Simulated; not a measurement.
# How far is PAW off for Hg?

```yaml
crystal:
  lattice:
    - [3.32056, 0.00000, 0.00000]
    - [-1.47214, 3.07613, 0.00000]
    - [-0.95833, -1.39730, 8.12061]
  atoms:
    - { symbol: Hg, position: [0.58607, 0.74142, 0.33526] }
    - { symbol: Hg, position: [0.41393, 0.25858, 0.66474] }
    - { symbol: Hg, position: [0.00000, 0.00000, 0.00000] }
```

Atom numbers follow the list: Hg1, Hg2, Hg3.

Structure from Materials Project entry mp-569360 (possibly hypothetical), not relaxed further.

No spin–orbit coupling, which matters for the heavy atoms here.

All numbers are computed: DFT, r2SCAN, PAW with the program's default frozen-core files, scalar-relativistic; DFT, r2SCAN, all-electron LAPW, scalar-relativistic.

For PAW: a Γ-centred 11×11×4 k mesh, Fermi–Dirac smearing of 0.05 eV, cutoff 500 eV, no spin polarisation; the PAW files were made with PBE, and the program remakes their frozen cores for this functional. LAPW targets a basis error of 1 meV/atom. The runs share mesh, smearing and spin set-up. Plane-wave (PAW) pressures include the program's estimate of the Pulay term.

Stress and pressure are positive in compression.

Levels count from the Fermi level.

PAW results:

```json
{"quantity": "pressure (GPa)", "PAW": "-0.31"}
{"quantity": "stress xx (GPa)", "PAW": "-0.27"}
{"quantity": "stress yy (GPa)", "PAW": "-0.38"}
{"quantity": "stress zz (GPa)", "PAW": "-0.28"}
{"quantity": "stress yz (GPa)", "PAW": "-0.07"}
{"quantity": "stress xy (GPa)", "PAW": "0.13"}
{"quantity": "force on Hg1, y (eV/Å)", "PAW": "-0.016"}
{"quantity": "highest filled level at T2 (eV)", "PAW": "-0.127"}
{"quantity": "lowest empty level at T2 (eV)", "PAW": "0.234"}
{"quantity": "highest filled level at Γ (eV)", "PAW": "-4.683"}
{"quantity": "lowest empty level at Γ (eV)", "PAW": "3.940"}
```

Question: What does full-potential LAPW give for the same quantities?

Answer: 
```
                       quantity    LAPW
                 pressure (GPa)   -0.29
                stress xx (GPa)   -0.25
                stress yy (GPa)   -0.36
                stress zz (GPa)   -0.25
                stress yz (GPa)   -0.07
                stress xy (GPa)    0.13
         force on Hg1, y (eV/Å)  -0.016
highest filled level at T2 (eV)  -0.128
  lowest empty level at T2 (eV)   0.235
 highest filled level at Γ (eV)  -4.683
   lowest empty level at Γ (eV)   3.941
```

Cost: of two timed runs behind this (inputs of 3 atoms), the shorter took 2 min of wall time and the longer 4 min, on one thread of AMD EPYC 7R43 (Zen 3). Launch command: `dft run input.yaml --threads 1 --pin off --max-ram 4096MiB --backend cpu --events-out ev --progress --plain --runs-dir out`. The hosts were shared, and the program was a development build.
